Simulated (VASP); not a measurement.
**SnS: single point with PBEsol**

Crystal: SnS.

```
CELL_PARAMETERS angstrom
0.00000 3.34821 3.34821
3.34821 0.00000 3.34821
3.34821 3.34821 0.00000
ATOMIC_POSITIONS crystal
Sn 0.00000 0.00000 0.00000
S 0.75000 0.75000 0.75000
```

Measurements of this composition are mostly on another form, of space group No. 62.

The cell isn't the ideal one: functional PBEsol, strained and moved within the space group.

```yaml
Program: VASP 6.6.1
Task: single point
Functional: PBEsol
Potentials_or_basis: VASP PAW PBE potentials, release 64 (Sn_d, S)
Cutoff: 520 eV
k_mesh: 10 × 10 × 10
Occupations: gaussian, width 0.05 eV
Spin: no spin polarisation
```

```
Pressure               : -3.8 GPa
Band gap on the k mesh : 0.38 eV, indirect (least direct gap 0.82 eV)
```

Levels at points of the mesh, in eV from the valence-band top:
```csv
k point,band 8,band 9,band 10,band 11,band 12,band 13
"(0.00, 0.00, 0.00)",-2.01,-2.01,-2.01,1.91,1.91,1.91
"(0.50, 0.00, 0.00)",-2.45,-2.45,-1.87,2.57,2.57,3.09
"(0.50, 0.50, 0.00)",-3.06,-3.06,-0.44,0.38,4.28,4.28
```

It took 21 s on 1 thread of Intel(R) Xeon(R) 6975P-C (Granite Rapids), with other jobs on the host, peak memory 0.23 GiB.

Caveat: the PAW data sets were made with another functional, which shifts forces and pressure a little; spin-orbit coupling is left out, which moves the levels of the heavy elements. A k mesh can miss the band edges.
